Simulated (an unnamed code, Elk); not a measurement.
**Fe L3-edge absorption of Fe**

```yaml
crystal:
  lattice:
    - [2.43416, 0.00000, 0.00000]
    - [-1.21708, 2.10804, 0.00000]
    - [0.00000, 0.00000, 3.84193]
  atoms:
    - { symbol: Fe, position: [0.33333, 0.66667, 0.25000] }
    - { symbol: Fe, position: [0.66667, 0.33333, 0.75000] }
```

Atom numbers follow the list: Fe1, Fe2.

The cell is the one relaxed in the Materials Project (mp-136), not relaxed further here; entries there can be hypothetical.

Spin polarisation is left out, and whether a magnetic state lies lower isn't shown here.

Theory: DFT, PBE, all-electron APW+lo, Dirac cores, scalar-relativistic bands with second-variational spin-orbit coupling (Elk 11.2.3 with local patches).

Numerical set-up: a Γ-centred 13×13×8 k mesh, Fermi–Dirac smearing of 0.272 eV, R·Kmax = 8 on the mean sphere radius, lmax = 10, no spin polarisation; the unnamed code's LAPW agrees with Elk's plain run of this crystal in finding no gap (where the two part, Elk's levels and gaps are left out); second-variational spin–orbit splittings of p shells run somewhat low.

The Fe 2p shell is put among the bands by a local orbital, and Im ε is summed over dipole transitions between independent particles: no core hole and no many-body shifts, Lorentzian width 0.27 eV, then smoothed by a Gaussian of σ = 0.45 eV. The mean is that of the xx, yy and zz components. Energies count from the threshold (the core level to the lowest empty state), 687 eV on the Kohn–Sham scale; measured edges lie higher. Transitions from the deeper spin–orbit partner start 12.3 eV higher and lie outside the range shown. Heights depend on the basis, and the smearing of the occupations adds weight just under the threshold. Peak positions grow less certain, by 1 to 2 eV, past some 12 eV over an onset, and fine ripples come from the finite k mesh.

**Question.** Where do the distinct peaks (prominence of 5 units or more within the range shown) of the orientation-averaged spectrum lie (height, with the largest as 100)?

**Answer.** 0.8 eV (100).

**Question.** Tabulate the spectrum, scaled to 100 at the maximum of the mean.

**Answer.** 
| E − threshold (eV) | mean |
| --- | --- |
| -1.5 | 6 |
| -0.5 | 28 |
| 0.5 | 89 |
| 1.5 | 68 |
| 2.5 | 24 |
| 3.5 | 15 |
| 4.5 | 11 |
| 5.4 | 10 |
| 6.4 | 7 |
| 7.4 | 5 |
| 8.4 | 5 |
| 9.4 | 11 |
| 10.4 | 15 |

Wall times with 2 atoms in the input: unnamed code, 90 s, on one thread of Intel Xeon Platinum 8488C (Sapphire Rapids), where recorded. Some hosts were shared, so the times are rough. The unnamed code was a development build.
